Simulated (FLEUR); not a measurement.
# TiSi (Amm2) in FLEUR: a series of runs

One crystal, TiSi, is run at these levels: PBEsol; tasks: equation of state, band structure.

Program: FLEUR MaX-R8.1 (later development tree). These are calculated values, not measurements. Logs are shortened: lines on timing, memory, paths and dates and some standing lists are left out, and cuts for length are marked.

### Step 1. The crystal as given

It takes space group Amm2 (No. 38, orthorhombic). Conventional cell: a = 3.799 Å, b = 3.613 Å, c = 4.279 Å, α = 90.00°, β = 90.00°, γ = 90.00°. Around Ti (site symmetry mm2) lie 8 Si at 2.62 to 2.90 Å and 4 Ti at 2.80 Å. Around Si (site symmetry mm2) lie 8 Ti at 2.62 to 2.90 Å and 4 Si at 2.80 Å.

The cell comes from a database or a generator and needn't be the stable form of this composition.

### Step 2. Equation of state, PBEsol, 13.80 Å³/atom (volume scaled by 0.94)

inp.xml

```xml
<?xml version="1.0" encoding="UTF-8" standalone="no"?>
<fleurInput fleurInputVersion="0.39">
   <comment>
      TiSi                                                                                                
   </comment>
   <calculationSetup>
      <cutoffs Kmax="4.69" Gmax="14.5" GmaxXC="14.5" numbands="0"/>
      <scfLoop itmax="60" minDistance="0.00001" maxIterBroyd="15" imix="Anderson" alpha="0.05" precondParam="0.0" spinf="2.0" sdNocoIR="T"/>
      <coreElectrons ctail="T" frcor="F" kcrel="0" coretail_lmax="0"/>
      <xcFunctional name="PBEs" relativisticCorrections="F"/>
      <magnetism jspins="1"/>
      <soc l_soc="F" theta="0.0" phi="0.0" spav="F"/>
      <expertModes spex="0" secvar="F"/>
      <geometryOptimization l_f="F" forcealpha="1.0" forcemix="BFGS" epsdisp="0.0005" epsforce="0.0002"/>
      <ldaU l_linMix="F" mixParam="0.05" spinf="1.0"/>
   </calculationSetup>
   <cell>
      <bzIntegration valenceElectrons="24.0" mode="hist" fermiSmearingEnergy="0.00183747">
         <kPointListSelection listName="default-1"/>
         <!-- k-points included here -->
         <xi:include xmlns:xi="http://www.w3.org/2001/XInclude" href="kpts.xml"> </xi:include>
      </bzIntegration>
      <!-- symmetry operations included here -->
      <xi:include xmlns:xi="http://www.w3.org/2001/XInclude" href="sym.xml"> </xi:include>
      <bulkLattice scale="0.9795861087">
         <bravaisMatrix>
            <row-1>    7.1789731713230447     0.0000000000000000     0.0000000000000000</row-1>
            <row-2>    0.0000000000000000     3.4141625201364461     4.0430331387853320</row-2>
            <row-3>    0.0000000000000000    -3.4141625201364461     4.0430331387853320</row-3>
         </bravaisMatrix>
      </bulkLattice>
   </cell>
   <atomSpecies>
      <species name="Titanium (Ti)" element="Ti" atomicNumber="22">
         <mtSphere radius="2.36" gridPoints="807" logIncrement="0.015"/>
         <atomicCutoffs lmax="10" lnonsphr="10"/>
         <electronConfig flipSpins="F">
            <coreConfig>(1s1/2) (2s1/2) (2p1/2) (2p3/2)</coreConfig>
            <valenceConfig>(3s1/2) (3p1/2) (3p3/2) (4s1/2) (3d3/2) (3d5/2)</valenceConfig>
            <stateOccupation state="(3d3/2)" spinUp="0.400000" spinDown="0.400000"/>
            <stateOccupation state="(3d5/2)" spinUp="0.600000" spinDown="0.600000"/>
         </electronConfig>
         <energyParameters s="4" p="4" d="3" f="4"/>
         <lo type="SCLO" l="0" n="3" eDeriv="0"/>
         <lo type="SCLO" l="1" n="3" eDeriv="0"/>
         <lo type="SCLO" l="1" n="3" eDeriv="1"/>
         <lo type="SCLO" l="2" n="3" eDeriv="2"/>
         <lo type="SCLO" l="3" n="4" eDeriv="2"/>
      </species>
      <species name="Silicon (Si)" element="Si" atomicNumber="14">
         <mtSphere radius="2.09" gridPoints="711" logIncrement="0.016"/>
         <atomicCutoffs lmax="9" lnonsphr="9"/>
         <electronConfig flipSpins="F">
            <coreConfig>(1s1/2)</coreConfig>
            <valenceConfig>(2s1/2) (2p1/2) (2p3/2) (3s1/2) (3p1/2) (3p3/2)</valenceConfig>
            <stateOccupation state="(3p1/2)" spinUp="0.333333" spinDown="0.333333"/>
            <stateOccupation state="(3p3/2)" spinUp="0.666667" spinDown="0.666667"/>
         </electronConfig>
         <energyParameters s="3" p="3" d="3" f="4"/>
         <lo type="SCLO" l="0" n="2" eDeriv="0"/>
         <lo type="SCLO" l="1" n="2" eDeriv="0"/>
         <lo type="SCLO" l="2" n="3" eDeriv="2"/>
         <lo type="SCLO" l="3" n="4" eDeriv="2"/>
      </species>
   </atomSpecies>
   <atomGroups>
      <atomGroup species="Titanium (Ti)">
         <relPos label="                   1">.0000000000 .0448360000 .0448360000</relPos>
         <force calculate="T" relaxXYZ="TTT"/>
      </atomGroup>
      <atomGroup species="Silicon (Si)">
         <relPos label="                   2">1.000/2.000 -.4433360000 -.4433360000</relPos>
         <force calculate="T" relaxXYZ="TTT"/>
      </atomGroup>
   </atomGroups>
   <output dos="F" band="F" slice="F">
      <checks vchk="F" cdinf="F"/>
      <bandDOS minEnergy="-.5*Htr" maxEnergy="0.5*Htr" sigma="0.015" storeEVData="T"/>
      <vacuumDOS vacdos="F" integ="F" star="F" nstars="0" locx1="0.0" locy1="0.0" locx2="0.0" locy2="0.0" nstm="0" tworkf="0.0"/>
      <unfoldingBand unfoldBand="F" supercellX="1" supercellY="1" supercellZ="1"/>
      <plotting iplot="0" polar="F">
         <plot TwoD="T" vec1="  1.0  0.0  0.0" vec2="  0.0  1.0  0.0" vec3="  0.0  0.0  1.0" zero="  0.0  0.0  0.0" file="plot"/>
      </plotting>
      <chargeDensitySlicing numkpt="0" minEigenval="0.0" maxEigenval="0.0" nnne="0" pallst="F"/>
      <specialOutput eonly="F"/>
      <moessbauerParams electricFieldGradient="T" isomerShift="T" coreHyperfine="T" valenceHyperfine="T"/>
      <magneticCircularDichroism mcd="F" energyLo="-10.0" energyUp="0.0"/>
   </output>
  <!-- We include the file relax.xml here to enable relaxations (see documentation) -->
  <xi:include xmlns:xi="http://www.w3.org/2001/XInclude" href="relax.xml"> <xi:fallback/> </xi:include>
</fleurInput>
```

Potentials or basis: all-electron, FLAPW.

Run with:

```console
$ inpgen -f crystal.txt -profile fastHighL
$ # inp.xml edited to the form shown
$ fleur_MPI
```

Log:

```text
Welcome to FLEUR        (www.flapw.de)
      MaX-Release 8.1          (www.max-centre.eu)

 ========== k-point set info ==========
 Selected k-point list: default-1
 k-point list type: mesh
 7 x 10 x 10
 Number of k points: 124

 ------------Calculation Setup---------------------------
 Number of MPI-tasks      :            1
 Number of PE/node        :            1
 Number of OMP-threads    :            1
 Most efficient MPI parallelization for:
           1           2           4          31          62         124
 Additional eigenvalue parallelization possible
 Number of basis functions:          405
 Approximate size of matrices (H+S) per k-point:         0.005 GB
 --------------------------------------------------------
 Iteration:     1   Distance:       7.76006832 me/bohr^3
 Iteration:     2   Distance:       7.22614256 me/bohr^3
 Iteration:     3   Distance:       3.02825561 me/bohr^3
 Iteration:     4   Distance:       1.60663507 me/bohr^3
 Iteration:     5   Distance:       1.31914520 me/bohr^3
 Iteration:     6   Distance:       0.28604945 me/bohr^3
 Iteration:     7   Distance:       0.30829568 me/bohr^3
 Iteration:     8   Distance:       0.02579328 me/bohr^3
 Iteration:     9   Distance:       0.01950689 me/bohr^3
 Iteration:    10   Distance:       0.00584944 me/bohr^3
 Iteration:    11   Distance:       0.00134589 me/bohr^3
 Iteration:    12   Distance:       0.00042439 me/bohr^3
 Iteration:    13   Distance:       0.00007435 me/bohr^3
 Iteration:    14   Distance:       0.00004785 me/bohr^3
 Iteration:    15   Distance:       0.00001657 me/bohr^3
 Iteration:    16   Distance:       0.00001387 me/bohr^3
 Iteration:    17   Distance:       0.00000727 me/bohr^3

 ********************************************************************
 Run finished successfully
 Stop message:
   all done
 ********************************************************************
```

It took 1.8 min on 1 thread of AMD EPYC 9R45 (Zen 5), shared host; peak memory 0.11 GiB.

What came out:

| Quantity | Value |
| --- | --- |
| Free energy | -31087.0322 eV |
| Band gap on the k mesh | none (metal or under the smearing width) |
| Valence electrons inside the program's atomic spheres | Ti 10.51; Si 10.02 (radii Ti 2.36, Si 2.09 bohr) |

### Step 3. Equation of state, PBEsol, 14.10 Å³/atom (volume scaled by 0.96)

Edit inp.xml of step 2 so:

```diff
@@ -24,3 +24,3 @@
       <xi:include xmlns:xi="http://www.w3.org/2001/XInclude" href="sym.xml"> </xi:include>
-      <bulkLattice scale="0.9795861087">
+      <bulkLattice scale="0.9864848297">
          <bravaisMatrix>
```

Potentials or basis: all-electron, FLAPW.

Run with:

```console
$ inpgen -f crystal.txt -profile fastHighL
$ # inp.xml edited to the form shown
$ fleur_MPI
```

It took 1.8 min on 1 thread of AMD EPYC 9R45 (Zen 5), shared host; peak memory 0.11 GiB.

Results (log left out):

* Free energy: -31087.0429 eV
* Band gap on the k mesh: none (metal or under the smearing width)
* Valence electrons inside the program's atomic spheres: Ti 10.47; Si 10.00 (radii Ti 2.36, Si 2.09 bohr)

### Step 4. Equation of state, PBEsol, 14.39 Å³/atom (volume scaled by 0.98)

Edit inp.xml of step 3 so:

```diff
@@ -24,3 +24,3 @@
       <xi:include xmlns:xi="http://www.w3.org/2001/XInclude" href="sym.xml"> </xi:include>
-      <bulkLattice scale="0.9864848297">
+      <bulkLattice scale="0.9932883884">
          <bravaisMatrix>
```

Run with:

```console
$ inpgen -f crystal.txt -profile fastHighL
$ # inp.xml edited to the form shown
$ fleur_MPI
```

It took 1.8 min on 1 thread of AMD EPYC 9R45 (Zen 5), shared host; peak memory 0.11 GiB.

Results (log left out):

```
Free energy                                           : -31087.0420 eV
Band gap on the k mesh                                : none (metal or under the smearing width)
Valence electrons inside the program's atomic spheres : Ti 10.44; Si 9.98 (radii Ti 2.36, Si 2.09 bohr)
```

### Step 5. Equation of state, PBEsol, 14.68 Å³/atom

Edit inp.xml of step 4 so:

```diff
@@ -24,3 +24,3 @@
       <xi:include xmlns:xi="http://www.w3.org/2001/XInclude" href="sym.xml"> </xi:include>
-      <bulkLattice scale="0.9932883884">
+      <bulkLattice scale="1.0000000000">
          <bravaisMatrix>
```

Run with:

```console
$ inpgen -f crystal.txt -profile fastHighL
$ # inp.xml edited to the form shown
$ fleur_MPI
```

It took 97 s on 1 thread of AMD EPYC 9R45 (Zen 5), shared host; peak memory 0.11 GiB.

Results (log left out):

```
Free energy                                           : -31087.0305 eV
Band gap on the k mesh                                : none (metal or under the smearing width)
Valence electrons inside the program's atomic spheres : Ti 10.41; Si 9.96 (radii Ti 2.36, Si 2.09 bohr)
```

### Step 6. Equation of state, PBEsol, 14.98 Å³/atom (volume scaled by 1.02)

Edit inp.xml of step 5 so:

```diff
@@ -24,3 +24,3 @@
       <xi:include xmlns:xi="http://www.w3.org/2001/XInclude" href="sym.xml"> </xi:include>
-      <bulkLattice scale="1.0000000000">
+      <bulkLattice scale="1.0066227096">
          <bravaisMatrix>
```

Potentials or basis: all-electron, FLAPW.

Run with:

```console
$ inpgen -f crystal.txt -profile fastHighL
$ # inp.xml edited to the form shown
$ fleur_MPI
```

It took 98 s on 1 thread of AMD EPYC 9R45 (Zen 5), shared host; peak memory 0.11 GiB.

The run converged. Its results:

```
Free energy                                           : -31087.0096 eV
Band gap on the k mesh                                : none (metal or under the smearing width)
Valence electrons inside the program's atomic spheres : Ti 10.38; Si 9.95 (radii Ti 2.36, Si 2.09 bohr)
```

### Step 7. Equation of state, PBEsol, 15.27 Å³/atom (volume scaled by 1.04)

Edit inp.xml of step 6 so:

```diff
@@ -24,3 +24,3 @@
       <xi:include xmlns:xi="http://www.w3.org/2001/XInclude" href="sym.xml"> </xi:include>
-      <bulkLattice scale="1.0066227096">
+      <bulkLattice scale="1.0131594038">
          <bravaisMatrix>
```

Run with:

```console
$ inpgen -f crystal.txt -profile fastHighL
$ # inp.xml edited to the form shown
$ fleur_MPI
```

Wall time 1.7 min (1 thread of AMD EPYC 9R45 (Zen 5), shared host); peak memory 0.11 GiB.

It converged, with:

| Property | Result |
| --- | --- |
| Free energy | -31086.9801 eV |
| Band gap on the k mesh | none (metal or under the smearing width) |
| Valence electrons inside the program's atomic spheres | Ti 10.35; Si 9.93 (radii Ti 2.36, Si 2.09 bohr) |

### Step 8. Equation of state, PBEsol, 15.57 Å³/atom (volume scaled by 1.06)

Edit inp.xml of step 7 so:

```diff
@@ -24,3 +24,3 @@
       <xi:include xmlns:xi="http://www.w3.org/2001/XInclude" href="sym.xml"> </xi:include>
-      <bulkLattice scale="1.0131594038">
+      <bulkLattice scale="1.0196128224">
          <bravaisMatrix>
```

Run with:

```console
$ inpgen -f crystal.txt -profile fastHighL
$ # inp.xml edited to the form shown
$ fleur_MPI
```

Wall time 1.7 min (1 thread of AMD EPYC 9R45 (Zen 5), shared host); peak memory 0.11 GiB.

Results (log left out):

- Free energy: -31086.9430 eV
- Band gap on the k mesh: none (metal or under the smearing width)
- Valence electrons inside the program's atomic spheres: Ti 10.33; Si 9.91 (radii Ti 2.36, Si 2.09 bohr)

### Step 9. Equation of state, PBEsol

Potentials or basis: all-electron, FLAPW.

This step only gathers the single runs of the series.

Results:

| Quantity | Value |
| --- | --- |
| Equilibrium volume | 14.22 Å³/atom |
| Bulk modulus at fixed shape and positions | 147 GPa |
| Pressure derivative of the bulk modulus | 4.0 |

Energy against volume, from the lowest point:
```
volume (Å³/atom)  energy (meV/atom)
          13.803               5.34
          14.097               0.00
          14.391               0.47
          14.684               6.19
          14.978              16.66
          15.272              31.40
          15.566              49.98
```

Caveat: the cell was scaled at fixed shape and fractional positions, which overstates the stiffness of a crystal with free parameters, most of all of layers and chains.

### Step 10. Band structure, PBEsol

Changes to inp.xml since step 8:

```diff
@@ -6,3 +6,3 @@
    <calculationSetup>
-      <cutoffs Kmax="4.69" Gmax="14.5" GmaxXC="14.5" numbands="0"/>
+      <cutoffs Kmax="4.56" Gmax="14.1" GmaxXC="14.1" numbands="0"/>
       <scfLoop itmax="60" minDistance="0.00001" maxIterBroyd="15" imix="Anderson" alpha="0.05" precondParam="0.0" spinf="2.0" sdNocoIR="T"/>
@@ -13,3 +13,3 @@
       <expertModes spex="0" secvar="F"/>
-      <geometryOptimization l_f="F" forcealpha="1.0" forcemix="BFGS" epsdisp="0.0005" epsforce="0.0002"/>
+      <geometryOptimization l_f="F" forcealpha="1.0" forcemix="BFGS" epsdisp="0.00001" epsforce="0.00001"/>
       <ldaU l_linMix="F" mixParam="0.05" spinf="1.0"/>
@@ -24,3 +24,3 @@
       <xi:include xmlns:xi="http://www.w3.org/2001/XInclude" href="sym.xml"> </xi:include>
-      <bulkLattice scale="1.0196128224">
+      <bulkLattice scale="1.0">
          <bravaisMatrix>
@@ -34,3 +34,3 @@
       <species name="Titanium (Ti)" element="Ti" atomicNumber="22">
-         <mtSphere radius="2.36" gridPoints="807" logIncrement="0.015"/>
+         <mtSphere radius="2.44" gridPoints="807" logIncrement="0.015"/>
          <atomicCutoffs lmax="10" lnonsphr="10"/>
@@ -50,3 +50,3 @@
       <species name="Silicon (Si)" element="Si" atomicNumber="14">
-         <mtSphere radius="2.09" gridPoints="711" logIncrement="0.016"/>
+         <mtSphere radius="2.15" gridPoints="711" logIncrement="0.016"/>
          <atomicCutoffs lmax="9" lnonsphr="9"/>
```

crystal.txt

```
TiSi
&input cartesian=F /
3.7989490000  0.0000000000  0.0000000000
0.0000000000  1.8066970000  2.1394810000
0.0000000000  -1.8066970000  2.1394810000
1.8897261246
1.0 1.0 1.0

2
22 0.0000000000  0.0448360000  0.0448360000
14 0.5000000000  0.5566640000  0.5566640000

&kpt div1=7 div2=10 div3=10 gamma=T /
```

inp.xml (bands)

```
<?xml version="1.0" encoding="UTF-8" standalone="no"?>
<fleurInput fleurInputVersion="0.39">
   <comment>
      TiSi                                                                                                
   </comment>
   <calculationSetup>
      <cutoffs Kmax="4.56" Gmax="14.1" GmaxXC="14.1" numbands="0"/>
      <scfLoop itmax="60" minDistance="0.00001" maxIterBroyd="15" imix="Anderson" alpha="0.05" precondParam="0.0" spinf="2.0" sdNocoIR="T"/>
      <coreElectrons ctail="T" frcor="F" kcrel="0" coretail_lmax="0"/>
      <xcFunctional name="PBEs" relativisticCorrections="F"/>
      <magnetism jspins="1"/>
      <soc l_soc="F" theta="0.0" phi="0.0" spav="F"/>
      <expertModes spex="0" secvar="F"/>
      <geometryOptimization l_f="F" forcealpha="1.0" forcemix="BFGS" epsdisp="0.00001" epsforce="0.00001"/>
      <ldaU l_linMix="F" mixParam="0.05" spinf="1.0"/>
   </calculationSetup>
   <cell>
      <bzIntegration valenceElectrons="24.0" mode="hist" fermiSmearingEnergy="0.00183747">
         <kPointListSelection listName="path-1"/>
         <!-- k-points included here -->
         <xi:include xmlns:xi="http://www.w3.org/2001/XInclude" href="kpts.xml"> </xi:include>
      </bzIntegration>
      <!-- symmetry operations included here -->
      <xi:include xmlns:xi="http://www.w3.org/2001/XInclude" href="sym.xml"> </xi:include>
      <bulkLattice scale="1.0">
         <bravaisMatrix>
            <row-1>    7.1789731713230447     0.0000000000000000     0.0000000000000000</row-1>
[... 30 lines left out ...]
         </electronConfig>
         <energyParameters s="3" p="3" d="3" f="4"/>
         <lo type="SCLO" l="0" n="2" eDeriv="0"/>
         <lo type="SCLO" l="1" n="2" eDeriv="0"/>
         <lo type="SCLO" l="2" n="3" eDeriv="2"/>
         <lo type="SCLO" l="3" n="4" eDeriv="2"/>
      </species>
   </atomSpecies>
   <atomGroups>
      <atomGroup species="Titanium (Ti)">
         <relPos label="                   1">.0000000000 .0448360000 .0448360000</relPos>
         <force calculate="T" relaxXYZ="TTT"/>
      </atomGroup>
      <atomGroup species="Silicon (Si)">
         <relPos label="                   2">1.000/2.000 -.4433360000 -.4433360000</relPos>
         <force calculate="T" relaxXYZ="TTT"/>
      </atomGroup>
   </atomGroups>
   <output dos="F" band="T" slice="F">
      <checks vchk="F" cdinf="F"/>
      <bandDOS minEnergy="-.5*Htr" maxEnergy="0.5*Htr" sigma="0.015" storeEVData="T"/>
      <vacuumDOS vacdos="F" integ="F" star="F" nstars="0" locx1="0.0" locy1="0.0" locx2="0.0" locy2="0.0" nstm="0" tworkf="0.0"/>
      <unfoldingBand unfoldBand="F" supercellX="1" supercellY="1" supercellZ="1"/>
      <plotting iplot="0" polar="F">
         <plot TwoD="T" vec1="  1.0  0.0  0.0" vec2="  0.0  1.0  0.0" vec3="  0.0  0.0  1.0" zero="  0.0  0.0  0.0" file="plot"/>
      </plotting>
      <chargeDensitySlicing numkpt="0" minEigenval="0.0" maxEigenval="0.0" nnne="0" pallst="F"/>
      <specialOutput eonly="F"/>
      <moessbauerParams electricFieldGradient="T" isomerShift="T" coreHyperfine="T" valenceHyperfine="T"/>
      <magneticCircularDichroism mcd="F" energyLo="-10.0" energyUp="0.0"/>
   </output>
  <!-- We include the file relax.xml here to enable relaxations (see documentation) -->
  <xi:include xmlns:xi="http://www.w3.org/2001/XInclude" href="relax.xml"> <xi:fallback/> </xi:include>
</fleurInput>
```

Run with:

```console
$ inpgen -f crystal.txt -profile fastHighL
$ # inp.xml edited to the form shown
$ fleur_MPI
$ fleur_MPI   # second run, on inp.xml (bands)
```

Run time: 90 s. Hardware: 1 thread of AMD EPYC 9R45 (Zen 5), shared host; peak memory 0.11 GiB.

The run converged. Its results:

```yaml
Free_energy: -31087.0303 eV
Band_gap_along_the_path: none (metal or under the smearing width)
Valence_electrons_inside_the_program's_atomic_spheres: Ti 10.60; Si 10.12 (radii Ti 2.44, Si 2.15 bohr)
```

Levels at the corners of the path, in eV from the Fermi level:
```tsv
point	band 9	band 10	band 11	band 12	band 13	band 14	band 15	band 16
Γ	-11.61	-2.34	-1.55	-1.02	1.68	2.39	2.86	5.19
X	-5.84	-3.61	-2.82	-0.74	-0.63	-0.02	3.49	3.82
S	-7.53	-6.23	-2.76	-0.82	1.75	2.34	4.29	4.87
R	-7.81	-4.68	-2.54	-1.68	1.46	1.83	1.90	3.38
A	-4.76	-4.59	-3.59	-1.88	1.90	2.12	2.65	4.17
Z	-10.23	-6.40	-0.72	0.61	0.65	1.76	2.95	7.08
Γ	-11.61	-2.34	-1.55	-1.02	1.68	2.39	2.86	5.19
Y	-5.79	-3.75	-1.30	-1.24	-0.81	-0.21	2.98	3.21
X1	-5.84	-3.61	-2.82	-0.74	-0.63	-0.02	3.49	3.82
A1	-4.76	-4.59	-3.59	-1.88	1.90	2.12	2.65	4.17
T	-4.82	-3.75	-3.21	-3.14	2.17	2.51	2.82	4.13
Y	-5.79	-3.75	-1.30	-1.24	-0.81	-0.21	2.98	3.21
Z	-10.23	-6.40	-0.72	0.61	0.65	1.76	2.95	7.08
T	-4.82	-3.75	-3.21	-3.14	2.17	2.51	2.82	4.13
```

Core levels (eV from the Fermi level):
| atom | levels |
| --- | --- |
| 1 Ti | 1s1/2 -4856.0, 2s1/2 -530.1, 2p1/2 -441.6, 2p3/2 -435.9 |
| 2 Si | 1s1/2 -1776.7 |
